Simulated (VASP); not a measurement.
Crystal: AgI.

```xyz
2
Lattice="0.0000 3.0845 3.0845 3.0845 0.0000 3.0845 3.0845 3.0845 0.0000" Properties=species:S:1:pos:R:3 pbc="T T T"
I     3.0845    3.0845    3.0845
Ag    0.0000    0.0000    0.0000
```

Measurements of this composition are mostly on another form, of space group No. 229.

Base run:

| Quantity | Value |
| --- | --- |
| Program | VASP 6.6.1 |
| Functional | LDA |
| Potentials or basis | VASP PAW LDA potentials, release 64 (I, Ag) |
| Cutoff | 520 eV |
| k mesh | 8 × 8 × 8 |
| Occupations | fermi-dirac, width 0.05 eV |
| Spin | no spin polarisation |

Its results: band gap on the k mesh 0.54 eV, indirect (least direct gap 2.02 eV); pressure -5.2 GPa.

Q: The run is repeated on the same cell with these changes: functional from LDA to r2SCAN; potentials or basis from VASP PAW LDA potentials, release 64 (I, Ag) to VASP PAW PBE potentials, release 64 (I, Ag). What comes out?

A: Band gap on the k mesh 1.21 eV, indirect (least direct gap 2.93 eV); pressure -0.8 GPa.

Caveats: spin-orbit coupling is left out, which moves the levels of the heavy elements; the PAW data sets were made with another functional, which shifts forces and pressure a little (some runs).

A k mesh can miss the band edges.

Wall time of the runs with 2 atoms in the input: LDA single point, 8.8 s; r2SCAN single point, 55 s. They ran on one MPI rank of Intel Xeon 6975P-C (Granite Rapids). Launch command: `mpirun -np 1 vasp_std > vasp.out`. Each time covers all that its run computed. The hosts were shared, so the times are rough.
